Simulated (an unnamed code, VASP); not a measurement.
# SiC: VASP beside the unnamed code, part 2 of 2

Wanted: the spread between two codes on one cell, functional and k mesh. The cell is taken from a series of runs on this material, whose earlier steps may have relaxed, scaled, displaced or heated it; both programs get it as it stands.

VASP 6.6.1 and the unnamed code.

So far: Starting point; VASP: relaxation of cell and atoms, PBEsol.

### 3. The unnamed code: relaxation of cell and atoms, PBEsol

Level of this step: the unnamed code beside VASP: Kohn-Sham DFT, plane waves, PBEsol (unnamed code).

The unnamed code runs on its default PAW (the set named soft_2) files.

The same cell, functional, mesh and smearing now go to the unnamed code, which takes its cutoff from its data sets.

input.yaml

```yaml
crystal:
  lattice:
    - [3.079, 0.0, 0.0]
    - [-1.5395, 2.6664922183, 0.0]
    - [0.0, 0.0, 20.146]
  atoms:
    - { symbol: Si, position: [0.3333333333, 0.6666666667, 0.25] }
    - { symbol: Si, position: [0.6666666667, 0.3333333333, 0.75] }
    - { symbol: Si, position: [0.3333333333, 0.6666666667, 0.625] }
    - { symbol: Si, position: [0.6666666667, 0.3333333333, 0.125] }
    - { symbol: Si, position: [0.0, 0.0, 0.0] }
    - { symbol: Si, position: [0.0, 0.0, 0.5] }
    - { symbol: Si, position: [0.3333333333, 0.6666666667, 0.875] }
    - { symbol: Si, position: [0.6666666667, 0.3333333333, 0.375] }
    - { symbol: C, position: [0.3333333333, 0.6666666667, 0.969] }
    - { symbol: C, position: [0.6666666667, 0.3333333333, 0.469] }
    - { symbol: C, position: [0.0, 0.0, 0.094] }
    - { symbol: C, position: [0.0, 0.0, 0.594] }
    - { symbol: C, position: [0.3333333333, 0.6666666667, 0.344] }
    - { symbol: C, position: [0.6666666667, 0.3333333333, 0.844] }
    - { symbol: C, position: [0.3333333333, 0.6666666667, 0.719] }
    - { symbol: C, position: [0.6666666667, 0.3333333333, 0.219] }
kpoints:
  mp_grid: { grid: [9, 9, 2] }
hamiltonian:
  xc: pbesol
scf:
  occupations: { method: gaussian, width: 0.02 }
output:
  forces: true
  stress: true
  eigenvalues: true
  write_density: true
  write_potential: true
  elf: true
  volumetric_format: npy
relax:
  adjacent_minimum: "off"
  f_tol: 0.005
  max_steps: 60
  cell: { stress_tol: 0.03 }
```

Launch:

```
$ dft run input.yaml --threads 8 --pin off --max-ram 32768MiB --backend cpu --events-out ev --progress --plain --runs-dir out
```

Numbers of over 12 decimals in the logs are rounded to 6 here.

What it wrote:

```text
Engine: dft, aarch64-unknown-linux-gnu
Pseudopotentials: kind: paw
Pseudopotential: Si, paw, valence charge 4, recommended cutoff 420 eV (normal), Si.paw
Pseudopotential: C, paw, valence charge 4, recommended cutoff 420 eV (normal), C.paw
Functional definition: PBEsol
  exchange = pbesol_x
  correlation = pbesol_c
Crystal: 16 atoms, lattice volume = 165.401 Å³
Basis set: ecut = 420 eV, 3211 PW (Γ), exchange–correlation on 48×48×270 points (8 copies of the dense FFT grid, shifted against one another)
Bands: 48, of which v1, the nominal top of the filled ones, is band 32 counted from 1 (31 counted from 0)
Symmetry: 12 space group operations
Space group: P63mc (ITA 186), of the structure as read, at distance tolerance 5.5e-5 Å
k-points: 24 of 162
Non-local potential: Si, projectors of the file, l = 0: 2, l = 1: 2, l = 2: 2
Non-local potential: C, projectors of the file, l = 0: 2, l = 1: 2, l = 2: 1
PAW form: soft (Blöchl's): semilocal exchange-correlation on the pseudo side does not see the compensation charge
PAW frozen core: Si, regenerated for the run's functional, and the local potential with it (the file was generated under x = pbe(κ = 0.804, μ = 0.219515), c = pbe(β = 0.066725))
PAW frozen core: C, regenerated for the run's functional, and the local potential with it (the file was generated under x = pbe(κ = 0.804, μ = 0.219515), c = pbe(β = 0.066725))
PAW one-centre angular grid: Si, 110 points (default); XC on 64 Gauss nodes
PAW one-centre angular grid: C, 110 points (default); XC on 64 Gauss nodes
Initial density: superposition of atomic densities (neutral atoms: chi_scale 0, normalization atom), corrected by the library's trained network
Initial wavefunctions: pseudopotential atomic-orbital guess
Functional: x = pbesol(κ = 0.804, μ = 0.123457), c = pbesol(β = 0.046)
SCF iter   1: F=—  HF=-6949.702456 eV  |F-HF|=—  |Δ(HF+E_count)|=         —  Δρ=8.44e-3  dr2=1.43e-1  ethr=1.77e-3  ⟨swp⟩=6.8  Hψ=5591  notcnv=0  defer=55
preconditioner: auto → none  [insulator: Δε(μ)=1.674 eV  Ē_g=11.847 eV  σ=0.020 eV  W_gap=1.00  n_scr=14 (ndim 8)  ℏωp=23.1 eV  f_vac=0.000  D(μ)=0.00/eV (n_scr^D=0)  ε∞_Penn≈4.8]
SCF iter   2: F=—  HF=-6949.661120 eV  |F-HF|=—  |Δ(HF+E_count)|=   4.13e-2  Δρ=1.49e-3  dr2=3.42e-3  ethr=2.24e-4  ⟨swp⟩=2.7  Hψ=2169  notcnv=0  defer=262
SCF iter   3: F=—  HF=-6949.660623 eV  |F-HF|=—  |Δ(HF+E_count)|=   4.97e-4  Δρ=5.16e-4  dr2=2.93e-4  ethr=5.35e-6  ⟨swp⟩=2.2  Hψ=1661  notcnv=0  defer=264
SCF iter   4: F=—  HF=-6949.660652 eV  |F-HF|=—  |Δ(HF+E_count)|=   2.85e-5  Δρ=8.43e-5  dr2=2.37e-5  ethr=4.58e-7  ⟨swp⟩=2.7  Hψ=1745  notcnv=0  defer=264
SCF iter   5: F=—  HF=-6949.660675 eV  |F-HF|=—  |Δ(HF+E_count)|=   2.31e-5  Δρ=3.21e-5  dr2=1.39e-6  ethr=3.70e-8  ⟨swp⟩=2.0  Hψ=1464  notcnv=0  defer=264
SCF iter   6: F=—  HF=-6949.660675 eV  |F-HF|=—  |Δ(HF+E_count)|=   3.86e-7  Δρ=7.85e-6  dr2=1.59e-7  ethr=1.56e-10  ⟨swp⟩=17.0  Hψ=9254  notcnv=0
SCF iter   7: F=-6949.660675 eV  HF=-6949.660675 eV  |F-HF|=7.19e-10  |Δ(HF+E_count)|=   1.09e-9  Δρ=1.80e-6  dr2=3.49e-9  ethr=1.56e-10  ⟨swp⟩=8.0  Hψ=5985  notcnv=0
SCF 1 converged in 7 iterations: F = -6949.660675 eV  dr2 = 3.49e-9
  greatest PAW one-centre occupation: 0.643 electrons in one spin orbital (limit 2), on the C atom at site 13 (counted from 0), in its partial waves of l = 0
relax step   1: F+E_penalty+E_count = -6949.66067525 eV  Δ(F+E_penalty+E_count) = +0.000e0 eV  max|allowed force component| = 1.549e-1 eV/Å  Δτ_max = 0.0000 Å  P = -0.041 GPa  Ω = 165.401 Å³  (7 SCF iters, dr2 threshold 1.00e-7 eV, accepted)
[...]
relax step   4: F+E_penalty+E_count = -6949.66268199 eV  Δ(F+E_penalty+E_count) = -2.320e-5 eV  max|allowed force component| = 3.092e-3 eV/Å  Δτ_max = 0.0005 Å  P = +0.001 GPa  Ω = 165.368 Å³  energy of the carried Pulay correction = +6.199e-5 eV  (6 SCF iters, accepted)
[...]
relax step   5: F+E_penalty+E_count = -6949.66261078 eV  Δ(F+E_penalty+E_count) = +7.121e-5 eV  max|allowed force component| = 3.098e-3 eV/Å  Δτ_max = 0.0000 Å  P = +0.000 GPa  Ω = 165.368 Å³  stress off target by 2.69e-2 GPa  SCF on the basis re-selected at this cell (its energy is not comparable with the rows above)  (7 SCF iters)
basis re-selected at this cell: Δ(F+E_penalty+E_count) = +7.121e-5 eV, ΔP = -0.001 GPa vs the last step (what re-selecting the basis moved, of the pressure what is left beyond the Pulay correction that the steps carried, after the strain that the cell walked since its last selection, with what the two solves' SCF thresholds leave and, on support functions, any second-order correction that the steps lacked; it is no m [...]
SCF converged after 7 iterations
Free energy (F): -6949.662611 eV
Harris-Foulkes:  -6949.662611 eV  (|F-HF|=2.73e-12)
Internal energy: -6949.662611 eV  (E = F + TS)
E sigma→0 (E₀):  -6949.662611 eV
Fermi energy:    10.352478 eV
--- Per-component energies (eV) ---
  E_band       = 225.156127
  E_kinetic    = 1082.427228
  E_local      = -831.391229  (includes V_loc(G=0)·N_el)
  E_nonlocal   = 415.894049
  E_hartree    = 253.002234
  E_xc         = -837.070602
  E_vxc        = -873.330148  (∫ρ·V_xc dr)
  E_paw        = -4754.735547  (= ΣΔE_a)
  E_vpaw       = -74.448350  (= ΣTr[D̂ρ^β])
  E_aug_tail   = 0.000107  (compensation charges beyond the density's cutoff)
  E_ewald      = -2278.210141
  E_core_change = 0.421289  (= ΣΔE_core)
  E_smearing   = -0.000000  (= −TS)
  E_closure    = 0.000000  (closes the sum)
  Σ components = -6949.662611   (vs F -6949.662611, Δ=0.00e0)
--- Forces (eV/Å), atoms counted from 1 ---
  atom   1  Si    -0.00000000    -0.00000000    -0.00085675
  atom   2  Si     0.00000000     0.00000000    -0.00085675
  atom   3  Si     0.00000000     0.00000000    -0.00207707
  atom   4  Si     0.00000000    -0.00000000    -0.00207707
  atom   5  Si     0.00000000    -0.00000000    -0.00153186
  atom   6  Si    -0.00000000     0.00000000    -0.00153186
  atom   7  Si    -0.00000000    -0.00000000     0.00045388
  atom   8  Si     0.00000000     0.00000000     0.00045388
  atom   9  C      0.00000000     0.00000000     0.00189563
  atom  10  C      0.00000000    -0.00000000     0.00189563
  atom  11  C      0.00000000     0.00000000     0.00109642
  atom  12  C      0.00000000    -0.00000000     0.00109642
  atom  13  C      0.00000000    -0.00000000    -0.00207852
  atom  14  C     -0.00000000     0.00000000    -0.00207852
  atom  15  C      0.00000000    -0.00000000     0.00309811
  atom  16  C      0.00000000     0.00000000     0.00309811
  max |Σ_I F_I| component: 3.36e-7 eV/Å
--- Stress (GPa, compression-positive) ---
        0.013459       0.000000       0.000000
        0.000000       0.013459       0.000000
        0.000000       0.000000      -0.026906
  P = ⅓ Tr σ = 0.0000 GPa (0.000 kbar)
--- Band table (eV; the first three rows and the last of 24) ---
  k-point 0: bands = [... 28 lower, 9.2882, 9.4372, 9.4663, 9.4663, 14.6196, 14.6811, 15.0129, 15.2718, ... 12 higher]
  k-point 1: bands = [... 28 lower, 9.4114, 9.4114, 9.4114, 9.4114, 14.6461, 14.6461, 15.1175, 15.1175, ... 12 higher]
  k-point 2: bands = [... 28 lower, 9.0935, 9.1358, 9.3078, 9.3772, 14.7933, 14.9387, 15.0518, 15.4342, ... 12 higher]
  k-point 23: bands = [... 28 lower, 6.8257, 6.8257, 7.4418, 7.4418, 12.9294, 12.9294, 13.3041, 13.3041, ... 12 higher]
--- Relaxed structure (4 steps of the walk, 4 accepted, 1 SCFs on fresh bases) ---
  F+E_penalty+E_count = -6949.66261078 eV   max|allowed force component| = 3.098e-3 eV/Å   (the final SCF, on the basis selected at the relaxed cell)
  cell:  # Å, volume = 165.3680 Å³
    - [3.079250, 0, 0]
    - [-1.539625, 2.666709, 0]
    - [0, 0, 20.138673]
  atoms:
    - { symbol: Si, position: [0.333333, 0.666667, 0.250112] }
    - { symbol: Si, position: [0.666667, 0.333333, 0.750112] }
    - { symbol: Si, position: [0.333333, 0.666667, 0.624997] }
    - { symbol: Si, position: [0.666667, 0.333333, 0.124997] }
    - { symbol: Si, position: [0, 0, 9.402095331872287e-5] }
    - { symbol: Si, position: [0, 0, 0.500094] }
    - { symbol: Si, position: [0.333333, 0.666667, 0.875179] }
    - { symbol: Si, position: [0.666667, 0.333333, 0.375179] }
    - { symbol: C, position: [0.333333, 0.666667, 0.968910] }
    - { symbol: C, position: [0.666667, 0.333333, 0.468910] }
    - { symbol: C, position: [0, 0, 0.093857] }
    - { symbol: C, position: [0, 0, 0.593857] }
    - { symbol: C, position: [0.333333, 0.666667, 0.344121] }
    - { symbol: C, position: [0.666667, 0.333333, 0.844121] }
    - { symbol: C, position: [0.333333, 0.666667, 0.718732] }
    - { symbol: C, position: [0.666667, 0.333333, 0.218732] }
```

Elapsed: 16 s, on 8 threads of Arm Neoverse V1, shared host; peak memory 0.72 GiB.

In the SCF lines HF is the Harris–Foulkes energy and dr2 the Hartree energy of the density residual, in eV; the loop may stop once dr2 is under the threshold and the program's other checks hold. Hψ counts applications of the Hamiltonian.

### 4. Side by side

Known differences besides the potentials themselves: the cutoff is 420 eV in the unnamed code and 600 eV in VASP; the unnamed code makes its cores anew for this functional, VASP keeps those of its PBE data sets; the unnamed code adds a Pulay correction to the stress that steers its cell, VASP none. Total energies have different zeros and are not compared.

Compared:

```tsv
quantity	unnamed code	VASP	difference
volume (Å³)	165.37	165.54	-0.10 %
edge a after relaxation, in the typed setting (Å)	3.079	3.080	-0.04 %
edge c after relaxation, in the typed setting (Å)	20.139	20.144	-0.03 %
```

### 5. Results

```
difference in volume (relaxation of cell and atoms, PBEsol) : -0.10 %
```

The difference in volume is -0.10 % (relaxation of cell and atoms, PBEsol), within the 1.2 % picked in this series as the mark of a large difference, as far as the stopping tolerances let one tell. 1 further pair of this series is not shown here. Such differences can come from data sets, numerical settings and the points named under the comparisons, not from the functional's error against experiment.

[Lines on the potential files, build, host, timing and source positions are cut from VASP's logs without a mark.]

[Logs are printed without paths, hosts, clocks, repeated set-up lines and the standing remarks that a program may print on its own settings, such as how far it seeks lower states.]

[Hosts, paths, dates, database ids (printed as entryN), source tags and the programs' standing remarks are cut or masked in the printed files.]

[VASP runs that did not converge can be left out without a line of their own.]
